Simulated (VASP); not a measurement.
A run of VASP 6.6.1:

INCAR

```
SYSTEM = RbCl
PREC = Accurate ; ENCUT = 520
EDIFF = 1E-6 ; ISMEAR = 0
SIGMA = 0.01 ; LREAL = .False.
LASPH = .True. ; NELM = 100
ALGO = Normal ; ISIF = 2
LWAVE = .False. ; LCHARG = .False.
GGA = CA ; NBANDS = 15
```

Contents of KPOINTS:

```
regular mesh
0
Gamma
  6 6 6
  0 0 0
```

POSCAR

```
RbCl
1.0
    3.7846844813      0.0000000000      0.0000000000
    0.0000000000      3.7846844813      0.0000000000
    0.0000000000      0.0000000000      3.7846844813
Rb Cl
1 1
Direct
    0.0000000000      0.0000000000      0.0000000000
    0.5000000000      0.5000000000      0.5000000000
```

Potentials or basis: VASP PAW LDA potentials, release 64 (Rb_sv, Cl).

Command:

```bash
$ cat potpaw_LDA.64/Rb_sv/POTCAR potpaw_LDA.64/Cl/POTCAR > POTCAR
$ mpirun -np 1 vasp_std > vasp.out
```

Hardware: 1 thread of Intel(R) Xeon(R) 6975P-C (Granite Rapids), with other jobs on the host.

Problem. Estimate the wall time of this run.

Solution. It took 4.8 s on 1 thread of Intel(R) Xeon(R) 6975P-C (Granite Rapids), on a shared host, peak memory 0.14 GiB. Counts: scf iterations 11, k points 20.
